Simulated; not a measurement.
## One structure, 3 elements: Cu3Ni, Cu3Pd, Cu3Pt

Plane-wave DFT with scalar-relativistic PAW potentials, cutoff 420 eV, Γ-centred meshes chosen by cell and gap, Gaussian smearing with energies taken to zero width. Every cell was relaxed (cell and atoms) in a run of its own, within the symmetry of its start. Functional: PBEsol.

All members share space group Pm-3m and the same sites; only the element on one set of sites changes (Ni, Pd, Pt). Members needn't be the stable form of their composition. Energies over the elements, where given, are against the elements' standard states in the same functional (H₂, N₂, O₂ and halogens uncorrected, Hg as a solid). The first member:

Space group Pm-3m (No. 221). a = 3.533 Å, b = 3.533 Å, c = 3.533 Å, α = 90.00°, β = 90.00°, γ = 90.00°
```csv
atom,site,symmetry,x,y,z
Cu,3c,4/mm.m,0.0000,0.5000,0.5000
Ni,1a,m-3m,0.0000,0.0000,0.0000
```

| compound | V (Å³/atom) | a (Å) | energy over elements (eV/atom) |
| --- | --- | --- | --- |
| Cu3Ni | 11.02 | 3.533 | 0.013 |
| Cu3Pt | 12.32 | 3.666 | -0.131 |

Q: Predict the member with Pd.

A: V (Å³/atom) 12.19, a (Å) 3.654, energy over elements (eV/atom) -0.095. Interpolating linearly in period between Ni and Pt would give 11.67 Å³/atom (4.3 % too small), with -0.059 eV/atom over the elements. Over the whole series the volume grows at each step down the group; all are metallic on the mesh; binding against the elements strengthens. Pt is hardly larger than Pd here (12.32 against 12.19 Å³/atom), as one expects from the lanthanide contraction and relativistic shrinking of 6s.

Spin-orbit coupling is left out, which matters for the bands of heavy elements. Spin polarisation was left out, and a magnetic state may lie lower.

Run times: 7 timed runs behind this took 1.6 to 77 s of wall time each (median 17 s), on 1 to 4 threads of Arm Neoverse N1 or Arm Neoverse V1 (where recorded). Launch command of the longest: `dft run input.yaml --threads 1 --pin off --max-ram 2560MiB --backend cpu --events-out ev --progress --plain --runs-dir out`. Some hosts were shared, so the times are rough. The program was a development build.
